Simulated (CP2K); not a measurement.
## SiO2: band structure with PBE

SiO2:

```xyz
9
Lattice="4.9150 0.0000 0.0000 -2.4575 4.2565 0.0000 0.0000 0.0000 5.4313" Properties=species:S:1:pos:R:3 pbc="T T T"
Si    2.3047    0.0000    1.8104
Si   -1.1523    1.9959    3.6209
Si    1.3051    2.2606    0.0000
O     2.7648    2.4969    4.7892
O     3.2374    0.6137    2.9788
O     1.3702    1.1459    1.1683
O    -1.0873    3.1105    2.4525
O     0.7800    3.6428    0.6421
O     0.3073    1.7596    4.2630
```

The cell comes from a database or a generator and needn't be the stable form of this composition.

```json
{
  "Program": "CP2K 2026.2",
  "Task": "band structure",
  "Functional": "PBE",
  "Potentials or basis": "all electrons (GAPW); pob-TZVP-rev2 basis",
  "Density cutoff": "6803 eV",
  "k mesh": "5 × 5 × 4",
  "Occupations": "fermi-dirac, width 0.05 eV",
  "Spin": "no spin polarisation",
  "SCF solver": "diagonalisation with k points",
  "Quickstep method": "GAPW",
  "EPS_DEFAULT": "1.0E-10",
  "EPS_SCF": "1.0E-6",
  "MAX_SCF": "100",
  "SCF_GUESS": "ATOMIC",
  "k points reduced by the point group": "yes",
  "Mesh centred on Gamma": "yes",
  "CHOLESKY": "OFF",
  "EPS_EIGVAL": "1.0E-7",
  "MIXING METHOD": "BROYDEN_MIXING",
  "MIXING ALPHA": "0.2",
  "NBUFFER": "8",
  "NGRIDS": "5",
  "Basis sets": "Si pob-TZVP-rev2, O pob-TZVP-rev2",
  "Potentials": "Si ALL, O ALL",
  "ADDED_MOS": "[24]",
  "Points a segment of the path (NPOINTS)": "8",
  "Bands added on the path": "2",
  "REL_CUTOFF (Ry)": "60 Ry",
  "MIXING BETA (1/bohr)": "1.5 1/bohr",
  "CUTOFF of the grids": "500 Ry"
}
```

The pressure is 12.8 GPa and the largest force is 0.855 eV/Å. The band gap on the k mesh is 6.04 eV, indirect (least direct gap 6.33 eV) and the band gap along the path is 6.03 eV, indirect (least direct gap 6.32 eV). The mulliken charges are Si +1.23; O -0.62 e. The hirshfeld charges are Si +1.06; O -0.53 e.

Forces on the atoms (eV/Å):
```
Si   0.040  0.000  0.000
Si  -0.020  0.034  0.000
Si  -0.020 -0.034  0.000
O    0.355  0.655  0.419
O    0.389 -0.635  0.419
O   -0.744 -0.020  0.419
O   -0.744  0.020 -0.419
O    0.389  0.635 -0.419
O    0.355 -0.655 -0.419
```

Levels at the corners of the path, in eV from the valence-band top:
| point | band 42 | band 43 | band 44 | band 45 | band 46 | band 47 | band 48 | band 49 |
| --- | --- | --- | --- | --- | --- | --- | --- | --- |
| Γ | -1.02 | -0.69 | -0.30 | -0.30 | 6.03 | 9.62 | 9.62 | 9.99 |
| M | -0.99 | -0.76 | -0.27 | -0.04 | 8.21 | 9.00 | 9.69 | 10.02 |
| K | -1.19 | -0.43 | -0.43 | 0.00 | 8.89 | 8.89 | 9.42 | 10.48 |
| Γ | -1.02 | -0.69 | -0.30 | -0.30 | 6.03 | 9.62 | 9.62 | 9.99 |
| A | -1.20 | -0.23 | -0.23 | -0.09 | 7.93 | 7.93 | 9.54 | 9.79 |
| L | -0.87 | -0.86 | -0.59 | -0.16 | 8.66 | 9.22 | 9.92 | 10.33 |
| H | -0.93 | -0.76 | -0.56 | -0.56 | 8.74 | 9.78 | 9.78 | 10.33 |
| A | -1.20 | -0.23 | -0.23 | -0.09 | 7.93 | 7.93 | 9.54 | 9.79 |
| L | -0.87 | -0.86 | -0.59 | -0.16 | 8.66 | 9.22 | 9.92 | 10.33 |
| M | -0.99 | -0.76 | -0.27 | -0.04 | 8.21 | 9.00 | 9.69 | 10.02 |
| K | -1.19 | -0.43 | -0.43 | 0.00 | 8.89 | 8.89 | 9.42 | 10.48 |
| H | -0.93 | -0.76 | -0.56 | -0.56 | 8.74 | 9.78 | 9.78 | 10.33 |

Wall time 90 s on 1 thread of Arm Neoverse V2, with other jobs on the host, peak memory 0.58 GiB.

Caveat: Mulliken charges move with the basis; the basis of atomic orbitals isn't converged, which shifts pressures, moduli and gaps.
